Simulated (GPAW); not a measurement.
Crystal: Pb.

```xyz
1
Lattice="0.0000 2.4750 2.4750 2.4750 0.0000 2.4750 2.4750 2.4750 0.0000" Properties=species:S:1:pos:R:3 pbc="T T T"
Pb    0.0000    0.0000    0.0000
```

```yaml
Program: GPAW 26.7.0
Task: relaxation of cell and atoms
Functional: BLYP
Potentials_or_basis: PAW data sets generated in the run's folder for this functional
Cutoff: 600 eV
Basis: pw
k_mesh: 9 × 9 × 9
Occupations: fermi-dirac, width 0.05 eV
Spin: no spin polarisation
```

At the start: pressure 5.6 GPa; volume 30.32 Å³/atom.

Task: How do energy, volume and symmetry change on relaxing?

Result: Over 4 steps the energy falls by 64.7 meV/atom and the volume is 34.36 Å³/atom (+13.3 %); space group Fm-3m (No. 225, to 0.05 Å).

The path:
```csv
step,energy change (eV),largest force (eV/Å),pressure (GPa),volume (Å³)
1,0.0000,0.0000,5.63,30.32
2,-0.0392,0.0000,3.26,31.74
3,-0.0643,0.0000,0.34,34.06
4,-0.0647,0.0000,0.03,34.36
```

Final structure:
```
Pb
1.0
     0.00000    2.58033    2.58033
     2.58033    0.00000    2.58033
     2.58033    2.58033    0.00000
Pb
1
Direct
  0.00000 0.00000 0.00000
```

The cell as given is a measured one (30.32 Å³/atom); BLYP puts the equilibrium volume +13.3 % from it, thermal expansion not counted.

Caveat: the real-space grid changes only in steps as the cell moves.

Cost: the BLYP cell relaxation behind this took 35 s (wall time) on one thread of Arm Neoverse V2. The host was shared, so the time is rough.
